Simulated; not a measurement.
The system is EuGe3Ir.

```xyz
5
Lattice="-2.2362 2.2362 5.0674 2.2362 -2.2362 5.0674 2.2362 2.2362 -5.0674" Properties=species:S:1:pos:R:3 pbc="T T T"
Ir    0.0000    0.0000    3.5240
Eu    0.0000    0.0000    0.0036
Ge    0.0000    0.0000    5.9226
Ge    0.0000    2.2362    2.4838
Ge    2.2362    0.0000    2.4838
```

The cell is a database's computed one.

| Quantity | Value |
| --- | --- |
| Program | unnamed code |
| Task | single point |
| Functional | PBE |
| Potentials or basis | built-in PAW |
| Cutoff | 420 eV (not typed: the program's choice for these potentials) |
| k mesh | 8 × 8 × 8 |
| Occupations | fermi-dirac, width 0.05 eV |
| Spin | collinear spin, ferromagnetic start |
| Starting moments | [0.6, 7.0, 0.0, 0.0, 0.0] μB |

On this cell: pressure -0.4 GPa; largest force 0.153 eV/Å; net moment 6.75 μB per cell; site moments Ir -0.03; Eu +6.70; Ge -0.01 μB; band gap on the k mesh none (metal or under the smearing width).

The same run follows on a disturbed copy (atoms moved at random, drawn with an rms of 0.05 Å):

```
Ir Eu Ge
1.0
    -2.23615    2.23615    5.06737
     2.23615   -2.23615    5.06737
     2.23615    2.23615   -5.06737
Ir Eu Ge
1 1 3
Cartesian
  -0.0172 -0.0161 3.5310
  0.0121 -0.0207 0.0371
  0.0028 0.0078 5.8840
  -0.0322 2.1945 2.4393
  2.2084 -0.0168 2.4480
```

Task: What does the disturbed cell give?

Result: The energy (extrapolated to zero smearing) moves by +4.6 meV/atom; pressure -0.4 GPa; largest force 0.701 eV/Å; net moment 6.75 μB per cell; site moments Ir -0.03; Eu +6.69; Ge -0.01 μB; band gap on the k mesh none (metal or under the smearing width).

Forces in eV/Å, atoms in the order of the input:
```
Ir  -0.065 -0.224 -0.661
Eu  -0.066  0.047 -0.169
Ge  -0.044 -0.109  0.519
Ge   0.053  0.302  0.176
Ge   0.122 -0.015  0.135
```

Stress tensor (GPa, compression positive):
```
-1.08 -0.01 -0.05
-0.01 -1.15 -0.27
-0.05 -0.27  1.10
```

Caveats: without U or exact exchange the f levels are misplaced, which can close gaps and shift moments and volumes.

Run times: of two timed runs behind this (PBE single point; inputs of 5 atoms), the shorter took 31 s of wall time and the longer 2.1 min, on 2 threads of Intel Xeon Platinum 8581C (Emerald Rapids). Launch command: `dft run input.yaml --threads 2 --pin off --max-ram 5120MiB --backend cpu --events-out ev --progress --plain --runs-dir out`. The hosts were shared, so the times are rough. The program was a development build.
